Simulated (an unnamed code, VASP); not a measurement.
**CaS in VASP and in the unnamed code**

```
Ca S
1.0
     0.00000    2.91407    2.77192
     2.91407    0.00000    2.77192
     2.91407    2.91407    0.00000
Ca S
1 1
Direct
  0.00000 0.00000 0.00000
  0.50000 0.50000 0.50000
```

Change from the starting cell: strain +0.025 along x and y, -0.025 along z, atoms carried along.

Alike in both runs: task single point; functional PBEsol; k mesh 8 × 8 × 8; occupations gaussian, width 0.05 eV; no spin polarisation.

|  | VASP | unnamed code |
| --- | --- | --- |
| version | VASP 6.6.1 | unnamed code |
| potentials or method | VASP PAW PBE potentials, release 64 (Ca_sv, S) | scalar-relativistic, plane waves, PAW |
| plane-wave cutoff (eV) | 520 | 420 |
| valence electrons in the cell | 16 | 16 |

```csv
,VASP,unnamed code,unnamed code less VASP
gap on the k mesh at the Fermi level (eV),2.23,2.24,+0.007
least direct gap on the mesh (eV),3.01,3.01,+0.003
pressure (GPa),-2.4,-2.5,-0.16
largest component of the traceless stress (GPa),3.33,3.26,-0.063
```

Caveats: the PAW data sets were made with another functional, which shifts forces and pressure a little (VASP). A k mesh can miss the band edges.

Run times:

|  | VASP | unnamed code |
| --- | --- | --- |
| wall time | not given | 4.8 s |
| run on | 1 core | 1 thread |
| processor | Intel Xeon Platinum 8259CL (Skylake/Cascade Lake) | Arm Neoverse N1 |
| launch command | `mpirun -np 1 vasp_std > vasp.out` | `dft run input.yaml --threads 1 --pin off --max-ram 1228MiB --backend cpu --events-out ev --progress --plain --runs-dir out` |

Each run was timed once on a host shared with other jobs, which can slow it. A run may also have computed things that aren't shown. The unnamed code was a development build. These times show the scale of the cost.
